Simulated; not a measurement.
YSF (P4/nmm) from a database structure at its r2SCAN geometry, run in a plane-wave code at 4 levels of theory. Calculated for a static, non-magnetic cell.

The r2SCAN input:
```yaml
crystal:
  lattice:
    - [3.7771242181, 0.0, 0.0]
    - [0.0, 3.7771242181, 0.0]
    - [0.0, 0.0, 6.8196704388]
  atoms:
    - { symbol: "Y", position: [0.0, 0.5, 0.2269742971] }
    - { symbol: "Y", position: [0.5, 0.0, 0.7730257029] }
    - { symbol: S, position: [0.0, 0.5, 0.6456744708] }
    - { symbol: S, position: [0.5, 0.0, 0.3543255292] }
    - { symbol: F, position: [0.0, 0.0, 0.0] }
    - { symbol: F, position: [0.5, 0.5, 0.0] }
kpoints:
  mp_grid: { grid: [8, 8, 4] }
  band_path:
    path:
      - [0.0, 0.0, 0.0]
      - [0.0, 0.5, 0.0]
      - [0.5, 0.5, 0.0]
      - [0.0, 0.0, 0.5]
      - [0.0, 0.5, 0.5]
      - [0.5, 0.5, 0.5]
    npoints: 1
hamiltonian:
  xc: r2scan
scf:
  occupations: { method: fixed }
  n_extra_bands: 5
output:
  forces: true
  stress: true
  eigenvalues: true
  write_density: true
  write_potential: true
  elf: true
  volumetric_format: npy
```

Main results, then, where recorded, the levels near the gap in eV from the Fermi energy (columns number the bands from 0), one row a point of the path (Γ, X, M, Z, R, A):
```
Crystal: 6 atoms, lattice volume = 97.294 Å³
Symmetry: 16 space group operations
Space group: P4/nmm (ITA 129)
```
```
Basis set: ecut = 500 eV, 2449 PW (Γ)
k-points: 45 of 256
SCF converged after 7 iterations
Free energy (F): -11164.930346 eV
Fermi energy:    9.382481 eV
--- Forces (eV/Å), atoms counted from 1 ---
  atom   1  Y       0.00000      0.00000    -0.00021
  atom   2  Y       0.00000      0.00000      0.00021
  atom   3  S       0.00000      0.00000      0.00078
  atom   4  S       0.00000      0.00000    -0.00078
  atom   5  F       0.00000      0.00000      0.00000
  atom   6  F       0.00000      0.00000      0.00000
--- Stress (GPa, compression-positive) ---
        0.003028       0.000000       0.000000
        0.000000       0.003028       0.000000
        0.000000       0.000000       0.017376
  P = ⅓ Tr σ = 0.0078 GPa (0.078 kbar)
```
```tsv
band_21	band_22	band_23	band_24	band_25	band_26
-0.199	0.000	0.000	1.770	3.496	4.114
-1.687	-1.071	-1.071	4.213	4.213	5.095
-1.703	-1.238	-1.238	5.317	5.317	5.416
-0.925	-0.062	-0.062	2.365	2.727	4.329
-1.630	-0.837	-0.837	4.536	4.536	4.851
-1.519	-1.287	-1.287	5.357	5.357	5.821
```

The r2SCAN gap is direct at Γ: 1.77 eV.

HSE06. Against the first input these blocks differ (the band path and keys that only write files left aside):
```yaml
kpoints:
  mp_grid: { grid: [4, 4, 2] }
hamiltonian:
  xc: hse06
```

```
Basis set: ecut = 420 eV, 1887 PW (Γ)
k-points: 12 of 32
Exchange kernel: α = 0.2500, screened, ω = 0.2079 Å⁻¹, Wigner–Seitz truncation, v(0) = 1023.1006 eV·Å³, q-mesh 4×4×2
hybrid outer 1: dexx = +2.402e-2 eV, tail = 3.10e-5 eV
hybrid outer 2: dexx = +1.094e-6 eV, tail = 1.46e-8 eV, Δε = 2.38e-3 eV, ΔF = 9.79e-3 eV/Å
hybrid SCF converged: 2 outer / 12 inner (+4 warm-up)
Free energy (F): -11137.043236 eV
Fermi energy:    9.011683 eV
--- Forces (eV/Å), atoms counted from 1 ---
  atom   1  Y       0.00000      0.00000      0.07573
  atom   2  Y       0.00000      0.00000    -0.07573
  atom   3  S       0.00000      0.00000    -0.07630
  atom   4  S       0.00000      0.00000      0.07630
  atom   5  F       0.00000      0.00000      0.00000
  atom   6  F       0.00000      0.00000      0.00000
--- Stress (GPa, compression-positive) ---
       -0.505293       0.000000       0.000000
        0.000000      -0.505293       0.000000
        0.000000       0.000000      -0.301601
  P = ⅓ Tr σ = -0.4374 GPa (-4.374 kbar)
```
```tsv
band_21	band_22	band_23	band_24	band_25	band_26
-0.313	0.000	0.000	2.282	4.119	4.805
-1.776	-1.171	-1.171	4.855	4.855	5.800
-1.877	-1.360	-1.360	5.998	5.998	6.211
-1.071	-0.057	-0.057	2.937	3.260	5.046
-1.723	-0.931	-0.931	5.172	5.172	5.559
-1.694	-1.418	-1.418	6.120	6.120	6.664
```

HSE06 gives a direct gap of 2.28 eV at Γ. The mean pressure at these positions is -0.4 GPa, compression counted positive. The stress of a hybrid is loosely converged here.

Task: In the first input these blocks are replaced (the band path and keys that only write files left aside):
```yaml
kpoints:
  mp_grid: { grid: [4, 4, 2] }
hamiltonian:
  xc: pbe0
```
What comes out?

Result:
```
Basis set: ecut = 420 eV, 1887 PW (Γ)
k-points: 12 of 32
hybrid outer 1: dexx = +3.321e-2 eV, tail = 4.68e-5 eV
hybrid outer 2: dexx = +3.484e-6 eV, tail = 1.88e-8 eV, Δε = 2.43e-3 eV, ΔF = 1.21e-2 eV/Å
hybrid outer 3: dexx = +4.068e-10 eV, tail = 1.67e-10 eV, Δε = 5.71e-5 eV, ΔF = 2.37e-5 eV/Å
hybrid SCF converged: 3 outer / 16 inner (+4 warm-up)
Free energy (F): -11137.226156 eV
Fermi energy:    8.650100 eV
--- Forces (eV/Å), atoms counted from 1 ---
  atom   1  Y       0.00000      0.00000      0.06812
  atom   2  Y       0.00000      0.00000    -0.06812
  atom   3  S       0.00000      0.00000    -0.06152
  atom   4  S       0.00000      0.00000      0.06152
  atom   5  F       0.00000      0.00000      0.00000
  atom   6  F       0.00000      0.00000      0.00000
--- Stress (GPa, compression-positive) ---
       -0.590633       0.000000       0.000000
        0.000000      -0.590633       0.000000
        0.000000       0.000000      -0.417590
  P = ⅓ Tr σ = -0.5330 GPa (-5.330 kbar)
```
```tsv
band_21	band_22	band_23	band_24	band_25	band_26
-0.336	0.000	0.000	2.986	4.846	5.524
-1.803	-1.194	-1.194	5.581	5.581	6.529
-1.913	-1.387	-1.387	6.732	6.732	6.949
-1.105	-0.056	-0.056	3.650	3.976	5.778
-1.748	-0.950	-0.950	5.902	5.902	6.293
-1.727	-1.445	-1.445	6.858	6.858	7.410
```
With PBE0 the gap is 2.99 eV and direct, at Γ. The mean pressure at these positions is -0.5 GPa, compression counted positive. (The program warns that its thresholds are loose for a hybrid's stress.)

Hartree-Fock. Against the first input these blocks differ (the band path and keys that only write files left aside):
```yaml
kpoints:
  mp_grid: { grid: [4, 4, 2] }
hamiltonian:
  xc: hf
```

```
Basis set: ecut = 420 eV, 1887 PW (Γ)
k-points: 12 of 32
hybrid outer 1: dexx = +1.503e0 eV, tail = 4.82e-3 eV
hybrid outer 2: dexx = +3.120e-4 eV, tail = 3.45e-5 eV, Δε = 2.42e-2 eV, ΔF = 5.24e-2 eV/Å
hybrid outer 3: dexx = +3.697e-6 eV, tail = 4.14e-7 eV, Δε = 3.38e-3 eV, ΔF = 6.27e-4 eV/Å
hybrid outer 4: dexx = +2.822e-8 eV, tail = 5.91e-9 eV, Δε = 2.43e-4 eV, ΔF = 6.72e-5 eV/Å
hybrid SCF converged: 4 outer / 23 inner (+5 warm-up)
Free energy (F): -11000.013768 eV
Fermi energy:    6.892663 eV
--- Forces (eV/Å), atoms counted from 1 ---
  atom   1  Y       0.00000      0.00000    -0.07858
  atom   2  Y       0.00000      0.00000      0.07858
  atom   3  S       0.00000      0.00000      0.18077
  atom   4  S       0.00000      0.00000    -0.18077
  atom   5  F       0.00000      0.00000      0.00000
  atom   6  F       0.00000      0.00000      0.00000
--- Stress (GPa, compression-positive) ---
        7.495176       0.000000       0.000000
        0.000000       7.495176       0.000000
        0.000000       0.000000       6.883781
  P = ⅓ Tr σ = 7.2914 GPa (72.914 kbar)
```
```tsv
band_21	band_22	band_23	band_24	band_25	band_26
-0.597	0.000	0.000	8.746	10.862	11.698
-2.068	-1.399	-1.399	11.764	11.764	12.816
-2.377	-1.699	-1.699	13.128	13.128	13.479
-1.287	-0.039	-0.039	9.654	9.683	12.012
-2.032	-1.201	-1.201	12.095	12.095	12.680
-2.239	-1.781	-1.781	13.583	13.583	14.099
```

With Hartree-Fock the gap is 8.75 eV and direct, at Γ. The mean pressure at these positions is +7.3 GPa, compression counted positive. The stress of a hybrid is loosely converged here.

The hybrids run on coarser meshes, which limits their stresses and small splittings of levels.

Totals of different functionals can't be compared.

Spin-orbit coupling is left out.

Cost: 7 timed runs behind this (inputs of 6 atoms) took 3 to 28 s of wall time each (median 15 s), on 4 threads of Arm Neoverse V2. For example: PBE band structure, 3 s; r2SCAN single point, 5.6 s; PBE relaxation, 7.3 s; r2SCAN relaxation, 15 s; HSE06 single point, 22 s; PBE0 single point, 25 s. Launch command: `dft run input.yaml --threads 4 --pin off --max-ram 5529MiB --backend cpu --events-out ev --progress --plain --runs-dir out`. This isn't a like-for-like benchmark. The hosts were shared, so the times are rough. The program was a development build.
